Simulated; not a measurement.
Runs of the program on TaRu. Symmetry: P4/mmm, No. 123, tetragonal system. The conventional cell has a = 3.053 Å, b = 3.053 Å, c = 3.389 Å, α = 90.00°, β = 90.00°, γ = 90.00°. Ta (site symmetry 4/mmm) is surrounded by 8 Ru at 2.74 Å and 4 Ta at 3.05 Å. Around Ru (site symmetry 4/mmm) lie 8 Ta at 2.74 Å and 4 Ru at 3.05 Å.

```tsv
level	cutoff (eV)	gap on the mesh (eV)	pressure (GPa)
r2SCAN	500	none	-1.2
LDA	420	none	(b)
HSE06	420	none	-3.3
PBE0	420	none	(a)
r2SCAN0	500	none	-5.6
PBEsol	420	none	-5.1
```

Alike in all rows: task projected density of states; potentials or basis built-in PAW; no spin polarisation; cell as given; k mesh 5 × 5 × 5; smearing fermi-dirac 0.05 eV; the mesh is coarse, so values aren't converged.

**Question.** Estimate the missing entries.

**Answer.** (a) -3.1; (b) -10.6.

Caveats: all runs use coarse meshes; the PAW data sets come from PBE, with cores solved anew for the run's functional, which leaves a small shift of forces and pressure; the density of states is complete only up to the lowest level of the last band computed; the thresholds are loose for stress (some runs).

A k mesh can miss the band edges, and the runs leave out spin-orbit coupling on Ru, Ta.

A gap of «none» marks a metal or a gap under the smearing width.

Time and hardware: 6 timed runs behind this (inputs of 2 atoms) took 1.2 to 22 s of wall time each (median 7.7 s), on 2 threads of Arm Neoverse V2. Launch command: `dft run input.yaml --threads 2 --pin off --max-ram 5632MiB --backend cpu --events-out ev --progress --plain --runs-dir out`. The hosts were shared, so the times are rough. The program was a development build.
